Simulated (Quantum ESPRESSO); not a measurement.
Here is a Quantum ESPRESSO 7.5 calculation.

pw.in

```
&CONTROL
  calculation = 'vc-relax'
  prefix = 'pwscf'
  outdir = './tmp'
  pseudo_dir = './pseudo'
  tprnfor = .true.
  tstress = .true.
  disk_io = 'low'
  nstep = 40
  forc_conv_thr = 0.0004
  etot_conv_thr = 1d-05
/
&SYSTEM
  ibrav = 0
  nat = 2
  ntyp = 2
  ecutwfc = 56
  ecutrho = 448
  nbnd = 21
  occupations = 'smearing'
  smearing = 'fd'
  degauss = 0.00367493
/
&ELECTRONS
  conv_thr = 4d-10
  electron_maxstep = 120
  mixing_beta = 0.5
/
&IONS
  ion_dynamics = 'bfgs'
/
&CELL
  cell_dynamics = 'bfgs'
  press = 0
  press_conv_thr = 0.3
/
ATOMIC_SPECIES
In   114.8180 in_pbesol_v1.4.uspp.F.UPF
Rh   102.9055 rh_pbesol_v1.4.uspp.F.UPF
CELL_PARAMETERS angstrom
   3.1960000000    0.0000000000    0.0000000000
   0.0000000000    3.1960000000    0.0000000000
   0.0000000000    0.0000000000    3.1960000000
ATOMIC_POSITIONS angstrom
In     1.5980000000    1.5980000000    1.5980000000
Rh     0.0000000000    0.0000000000    0.0000000000
K_POINTS automatic
8 8 8 0 0 0
```

Potentials or basis: GBRV 1.5 PBEsol.

Command:

```console
$ OMP_NUM_THREADS=1 mpirun -n 2 pw.x -nk 2 -in pw.in > pw.out
```

Problem. Estimate the band gap on the k mesh.

Solution. None (metal or under the smearing width).

Problem. What does it give for the space group after relaxing (to 0.05 Å)?

Solution. Pm-3m (No. 221).

Problem. What does it give for the relaxed cell?

Solution. a = 3.184 Å, b = 3.184 Å, c = 3.184 Å, α = 90.00°, β = 90.00°, γ = 90.00°.

Problem. What does it give for the relaxed volume?

Solution. 16.15 Å³/atom.

Final structure:
```
In Rh
1.0
     3.18449    0.00000    0.00000
     0.00000    3.18449    0.00000
     0.00000    0.00000    3.18449
In Rh
1 1
Direct
  0.50000 0.50000 0.50000
  0.00000 0.00000 0.00000
```

Timing: the PBEsol cell relaxation behind this (2 atoms in its input) needed 41 s on 2 MPI ranks of Arm Neoverse V2. The host was shared with other jobs, which can slow a run.
